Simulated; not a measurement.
# Band structure of Ca2AsI

```xyz
4
Lattice="2.1985 1.2693 7.4300 -2.1985 1.2693 7.4300 0.0000 -2.5386 7.4300" Properties=species:S:1:pos:R:3 pbc="T T T"
Ca    0.0000    0.0000    5.1557
Ca    0.0000    0.0000   17.1343
As    0.0000    0.0000   11.1450
I     0.0000    0.0000    0.0000
```

Atom numbers follow the list: Ca1, Ca2, As3, I4.

The cell is COD entry 1538039, as deposited and not checked against the literature; nothing was relaxed.

No spin–orbit coupling, which matters for the heavy atoms here.

Method: DFT, PBEsol, all-electron LAPW, scalar-relativistic.

The runs use a Γ-centred 7×7×7 k mesh, Fermi–Dirac smearing of 0.03 eV, basis error target 1 meV/atom, no spin polarisation.

Points in fractions of the reciprocal vectors of this cell: Γ (0, 0, 0), T (0.5, 0.5, 0.5), H2 (0.814, 0.186, 0.5), H0 (0.5, -0.186, 0.186), L (0.5, 0, 0), S0 (0.343, -0.343, 0), S2 (0.657, 0, 0.343), F (0.5, 0, 0.5). The path runs Γ–T–H2–H0–L–Γ–S0–S2–F. Energies are in eV from the top of the valence band; (×n) counts levels within 4 meV of each other, which need not be degenerate by symmetry.

Question: List the levels at S0 between -5 and 3.5 eV.

Answer: -3.96, -3.82, -3.44, -1.35, -1.34, -0.44, 2.71, 3.01.

Question: List the levels at S2 between -5 and 3.5 eV.

Answer: -3.96, -3.82, -3.44, -1.35, -1.34, -0.44, 2.71, 3.01.

Question: List the levels at Γ between -5 and 3.5 eV.

Answer: -4.19, -2.43 (×2), -0.50, 0.00 (×2), 2.05, 2.96 (×2), 3.09.

Question: What is the band gap?

Answer: 1.48 eV, indirect from Γ to F (0.5, 0, 0.5).

The run behind this (4 atoms in its input) took 74 s of wall time on one thread of Arm Neoverse V1, with a peak memory of 0.49 GiB. Launch command: `dft run input.yaml --threads 1 --pin off --max-ram 4096MiB --backend cpu --events-out ev --progress --plain --runs-dir out`. The host was shared, and the program was a development build.
